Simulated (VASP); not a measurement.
# Ti6O (P-31m) in VASP: further runs, part 2 of 2

VASP 6.6.1. The steps go on from the part before.

## 3. Relaxation of cell and atoms, PBE

This run uses another cell than the first one, of 15.36 Å³/atom, 0.995 times its volume.

File INCAR:

```
SYSTEM = Ti6O
PREC = Accurate
ENCUT = 520
EDIFF = 1E-7
ISMEAR = 0
SIGMA = 0.1
LREAL = .FALSE.
LASPH = .TRUE.
NELM = 120
ALGO = Normal
ISIF = 3
LWAVE = .FALSE.
LCHARG = .FALSE.
GGA = PE
IBRION = 2
NSW = 60
EDIFFG = -0.005
POTIM = 0.3
KPAR = 2
```

File KPOINTS:

```
regular mesh
0
G
  6 6 6
  0 0 0
```

File POSCAR:

```
Ti6O                                    
1.0
    5.1125220879      0.0000000000      0.0000000000
   -2.5562610440      4.4275740042     -0.0000000000
   -0.0000000000     -0.0000000000      4.7498119460
  Ti              O             
     6     1
Direct
     0.3314587966471308    0.0000000000000000    0.2606551547480907
     1.0000000000000000    0.3314587966471308    0.2606551547480907
     0.6685412033528692    0.6685412033528690    0.2606551547480907
     0.9999999999999999    0.6685412033528690    0.7393448452519094
     0.6685412033528693    0.0000000000000000    0.7393448452519092
     0.3314587966471308    0.3314587966471308    0.7393448452519094
     0.0000000000000000    0.0000000000000000    0.0000000000000000
```

Potentials or basis: VASP PAW PBE potentials, release 64 (Ti_sv, O).

Run with:

```console
cat potpaw_PBE.64/Ti_sv/POTCAR potpaw_PBE.64/O/POTCAR > POTCAR
mpirun -np 2 vasp_std > vasp.out
```

Run time: 2.1 min. Hardware: 2 MPI ranks of Intel Xeon Platinum 8488C (Sapphire Rapids), shared host; peak memory 0.29 GiB.

Results (log left out):

| Property | Result |
| --- | --- |
| Free energy | -57.6645 eV |
| Pressure after relaxing | 0.0 GPa |
| Largest force after relaxing | 0.004 eV/Å |
| Band gap on the k mesh | none (metal or under the smearing width) |

Forces on the atoms (eV/Å):
```
Ti   0.001  0.000 -0.004
Ti  -0.001  0.001 -0.004
Ti  -0.001 -0.001 -0.004
Ti   0.001 -0.001  0.004
Ti  -0.001  0.000  0.004
Ti   0.001  0.001  0.004
O    0.000  0.000  0.000
```

Final structure:
```
CELL_PARAMETERS angstrom
5.11252 0.00000 0.00000
-2.55626 4.42757 0.00000
0.00000 0.00000 4.74981
ATOMIC_POSITIONS crystal
Ti 0.33146 0.00000 0.26066
Ti 0.00000 0.33146 0.26066
Ti 0.66854 0.66854 0.26066
Ti 0.00000 0.66854 0.73934
Ti 0.66854 0.00000 0.73934
Ti 0.33146 0.33146 0.73934
O 0.00000 0.00000 0.00000
```

Levels at points of the mesh, in eV from the Fermi level:
```
           k point  band 36  band 37  band 38  band 39  band 40  band 41  band 42  band 43
(0.00, 0.00, 0.00)    -0.98    -0.98    -0.07     0.17     0.17     0.64     0.64     0.83
(0.50, 0.00, 0.00)    -1.07    -1.05    -0.61    -0.27     0.48     0.64     0.73     0.79
(0.00, 0.00, 0.50)    -0.51    -0.51    -0.42    -0.29    -0.29     0.24     0.24     0.49
(0.50, 0.00, 0.50)    -0.67    -0.60    -0.49    -0.40    -0.21     0.18     0.58     0.89
```

Caveat: the relaxation stopped at its first step, so nothing moved; semilocal functionals often make such compounds metallic where correlation or magnetic order opens a gap, which also shifts bond lengths.

## 4. Relaxation of cell and atoms, PBE

This run uses another cell than the first one, of 17.16 Å³/atom, 1.112 times its volume.

File INCAR:

```
SYSTEM = Ba2ZrO4
PREC = Accurate
ENCUT = 520
EDIFF = 1E-6
ISMEAR = 0
SIGMA = 0.1
LREAL = .FALSE.
LASPH = .TRUE.
NELM = 120
ALGO = Normal
ISIF = 3
LWAVE = .FALSE.
LCHARG = .FALSE.
GGA = PE
IBRION = 2
NSW = 90
EDIFFG = -0.01
KPAR = 2
```

File KPOINTS:

```
regular mesh
0
G
  9 9 9
  0 0 0
```

File POSCAR:

```
Ba2ZrO4
1.0
   -2.1022500000      2.1022500000      6.7935000000
    2.1022500000     -2.1022500000      6.7935000000
    2.1022500000      2.1022500000     -6.7935000000
Ba Zr O
2 1 4
Direct
    0.3524000000      0.3524000000      0.0000000000
    0.6476000000      0.6476000000      0.0000000000
    0.0000000000      0.0000000000      0.0000000000
    0.1720000000      0.1720000000      0.0000000000
    0.8280000000      0.8280000000      0.0000000000
    0.5000000000      0.0000000000      0.5000000000
    0.0000000000      0.5000000000      0.5000000000
```

Potentials or basis: VASP PAW PBE potentials, release 64 (Ba_sv, Zr_sv, O).

Run with:

```console
cat potpaw_PBE.64/Ba_sv/POTCAR potpaw_PBE.64/Zr_sv/POTCAR potpaw_PBE.64/O/POTCAR > POTCAR
mpirun -np 2 vasp_std > vasp.out
```

Run time: 35 min. Hardware: 2 MPI ranks of Intel Xeon Platinum 8488C (Sapphire Rapids), shared host; peak memory 0.64 GiB.

The run converged. Its results:

```yaml
Free_energy: -53.7072 eV
Relaxed_volume: 17.40 Å³/atom
Relaxed_cell: a = 7.437 Å, b = 7.437 Å, c = 7.437 Å, α = 146.96°, β = 146.96°, γ = 47.42°
Space_group_after_relaxing_to_0.05_Å: I4/mmm (No. 139)
Energy_gained_by_relaxing: 79.9 meV/atom
Ionic_steps: 10
Pressure_after_relaxing: 0.0 GPa
Largest_force_after_relaxing: 0.009 eV/Å
Band_gap_on_the_k_mesh: 3.11 eV, indirect (least direct gap 3.23 eV)
```

Forces in eV/Å, atoms in the order of the input:
```
Ba   0.000  0.000 -0.009
Ba   0.000  0.000  0.009
Zr   0.000  0.000  0.000
O    0.000  0.000 -0.005
O    0.000  0.000  0.005
O    0.000  0.000  0.000
O    0.000  0.000  0.000
```

Step by step:
| step | energy change (eV) | largest force (eV/Å) | pressure (GPa) | volume (Å³) |
| --- | --- | --- | --- | --- |
| 1 | 0.0000 | 2.5012 | -0.08 | 120.09 |
| 2 | -0.4587 | 1.1163 | 0.56 | 119.93 |
| 3 | -0.5332 | 0.2009 | 1.80 | 119.83 |
| 4 | -0.5344 | 0.1805 | 1.60 | 119.84 |
| 5 | -0.5504 | 0.1777 | -1.43 | 123.13 |
| 6 | -0.5535 | 0.1533 | -0.58 | 122.17 |
| 7 | -0.5589 | 0.0434 | 0.00 | 121.72 |
| 8 | -0.5590 | 0.0289 | 0.08 | 121.66 |
| 9 | -0.5590 | 0.0264 | 0.09 | 121.65 |
| 10 | -0.5591 | 0.0091 | 0.03 | 121.81 |

Final structure:
```cif
data_structure
_symmetry_space_group_name_H-M 'P 1'
_symmetry_Int_Tables_number 1
_cell_length_a 7.4371
_cell_length_b 7.4371
_cell_length_c 7.4371
_cell_angle_alpha 146.960
_cell_angle_beta 146.960
_cell_angle_gamma 47.423
_cell_volume 121.81
loop_
_atom_site_label
_atom_site_type_symbol
_atom_site_fract_x
_atom_site_fract_y
_atom_site_fract_z
_atom_site_occupancy
Ba1 Ba 0.35304 0.35304 0.00000 1
Ba2 Ba 0.64696 0.64696 0.00000 1
Zr1 Zr 0.00000 0.00000 0.00000 1
O1 O 0.15651 0.15651 0.00000 1
O2 O 0.84349 0.84349 0.00000 1
O3 O 0.50000 0.00000 0.50000 1
O4 O 0.00000 0.50000 0.50000 1
```

Levels at points of the mesh, in eV from the valence-band top:
```
           k point  band 25  band 26  band 27  band 28  band 29  band 30  band 31  band 32
(0.00, 0.00, 0.00)    -0.82    -0.23    -0.23    -0.12     3.11     3.80     3.80     4.28
```

Caveat: spin-orbit coupling is left out, which moves the levels of the heavy elements; an odd mesh through Γ misses points on the zone boundary, where band edges often lie.

## 5. Relaxation of cell and atoms, PBE

This run uses another cell than the first one, of 17.40 Å³/atom, 1.128 times its volume.

INCAR, as its differences from that of step 4:

```diff
@@ -3,3 +3,3 @@
 ENCUT = 520
-EDIFF = 1E-6
+EDIFF = 1E-7
 ISMEAR = 0
@@ -15,4 +15,5 @@
 IBRION = 2
-NSW = 90
-EDIFFG = -0.01
+NSW = 60
+EDIFFG = -0.005
+POTIM = 0.3
 KPAR = 2
```

KPOINTS is that of step 4.

File POSCAR:

```
Ba2ZrO4                                 
1.0
   -2.1147232662      2.1147232662      6.8092426143
    2.1147232662     -2.1147232662      6.8092426143
    2.1147232662      2.1147232662     -6.8092426143
  Ba              Zr              O             
     2     1     4
Direct
     0.3530447407026696    0.3530447407026696    0.0000000000000000
     0.6469552592973304    0.6469552592973304    0.0000000000000000
     0.0000000000000000    0.0000000000000000    0.0000000000000000
     0.1565053210825907    0.1565053210825907    0.0000000000000000
     0.8434946789174095    0.8434946789174095    0.0000000000000000
     0.5000000000000000    0.0000000000000000    0.5000000000000000
     0.0000000000000000    0.5000000000000000    0.5000000000000000
```

Run with:

```console
cat potpaw_PBE.64/Ba_sv/POTCAR potpaw_PBE.64/Zr_sv/POTCAR potpaw_PBE.64/O/POTCAR > POTCAR
mpirun -np 2 vasp_std > vasp.out
```

Wall time 11 min (2 MPI ranks of Intel Xeon Platinum 8488C (Sapphire Rapids), shared host); peak memory 0.64 GiB.

It converged, with:

| Quantity | Value |
| --- | --- |
| Free energy | -53.7087 eV |
| Relaxed volume | 17.40 Å³/atom |
| Relaxed cell | a = 7.436 Å, b = 7.436 Å, c = 7.436 Å, α = 146.96°, β = 146.96°, γ = 47.43° |
| Space group after relaxing (to 0.05 Å) | I4/mmm (No. 139) |
| Energy gained by relaxing | 0.0 meV/atom |
| Ionic steps | 3 |
| Pressure after relaxing | 0.0 GPa |
| Largest force after relaxing | 0.004 eV/Å |
| Band gap on the k mesh | 3.12 eV, indirect (least direct gap 3.24 eV) |

Forces in eV/Å, atoms in the order of the input:
```
Ba   0.000  0.000 -0.004
Ba   0.000  0.000  0.004
Zr   0.000  0.000  0.000
O    0.000  0.000  0.003
O    0.000  0.000 -0.003
O    0.000  0.000  0.000
O    0.000  0.000  0.000
```

Final structure:
```
Ba Zr O
1.0
    -2.11469    2.11469    6.80817
     2.11469   -2.11469    6.80817
     2.11469    2.11469   -6.80817
Ba Zr O
2 1 4
Direct
  0.35301 0.35301 0.00000
  0.64699 0.64699 0.00000
  0.00000 0.00000 0.00000
  0.15649 0.15649 0.00000
  0.84351 0.84351 0.00000
  0.50000 0.00000 0.50000
  0.00000 0.50000 0.50000
```

Levels at points of the mesh, in eV from the valence-band top:
```tsv
k point	band 26	band 27	band 28	band 29	band 30	band 31
(0.00, 0.00, 0.00)	-0.23	-0.23	-0.12	3.12	3.80	3.80
```

Caveat: spin-orbit coupling is left out, which moves the levels of the heavy elements; an odd mesh through Γ misses points on the zone boundary, where band edges often lie.
